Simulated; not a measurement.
## SnS2 (Berndtite-2T) under changes of volume

One of the cells (22.432 Å³/atom); the others are scaled copies at fixed shape and fractional positions:

```
CELL_PARAMETERS angstrom
3.63900 0.00000 0.00000
-1.81950 3.15147 0.00000
0.00000 0.00000 5.86800
ATOMIC_POSITIONS crystal
Sn 0.00000 0.00000 0.00000
S 0.66667 0.33333 0.75000
S 0.33333 0.66667 0.25000
```

```yaml
Program: an electronic-structure code
Functional: PBE
Potentials_or_basis: built-in PAW
Cutoff: "420 eV (not typed: the program's choice for these potentials)"
k_mesh: 8 × 8 × 5
Occupations: fermi-dirac, width 0.05 eV
Spin: no spin polarisation
```

```csv
volume (Å³/atom),energy over the lowest point (meV/atom),pressure (GPa),gap on the mesh (eV),largest force (eV/Å)
21.086,77.23,10.8,1.60,0.930
21.535,50.43,8.4,1.55,0.684
21.983,30.02,6.2,1.51,0.457
22.432,15.33,4.3,1.46,0.248
22.880,5.78,2.6,1.42,0.057
23.329,?,?,?,?
23.778,0.00,-0.4,1.33,0.282
```

Question: What does the run at 23.329 Å³/atom give?

Answer: Energy over the lowest point 0.83 meV/atom; pressure 1.0 GPa; gap on the mesh 1.37 eV; largest force 0.120 eV/Å.

Worked out: A Birch-Murnaghan fit of order 3 (a polynomial in V^(-2/3)) to the other rows has its minimum at 23.65 Å³/atom with B0 = V·E''(V) = 72 GPa and B' = 4.6 at fixed shape and positions, which overstates the stiffness. It gives 0.82 meV/atom at 23.329 Å³/atom, against the run's 0.83, and -dE/dV = 1.0 GPa, against 1.0. A straight line through the other rows of the gap, of slope -2.23 eV per unit of ln V, gives 1.37 eV, against the run's 1.37.

Energies are extrapolated to zero smearing.

Caveats: odd divisions of the mesh miss points on the zone boundary, where band edges often lie, so the gap on the mesh can be too wide; spin-orbit coupling is left out, which moves the levels of the heavy elements; this functional lacks dispersion, which binds the layers, so the pressure and a relaxed spacing across them are unreliable.

A mesh can miss the band edges.

Time and hardware: 7 timed runs behind this (PBE single point; inputs of 3 atoms) took 2.2 to 3.3 s of wall time each (median 2.8 s), on one thread of Intel Xeon at 2.3 GHz. Launch command: `dft run input.yaml --threads 1 --pin off --max-ram 3584MiB --backend cpu --events-out ev --progress --plain --runs-dir out`. The hosts were shared, and the program was a development build.
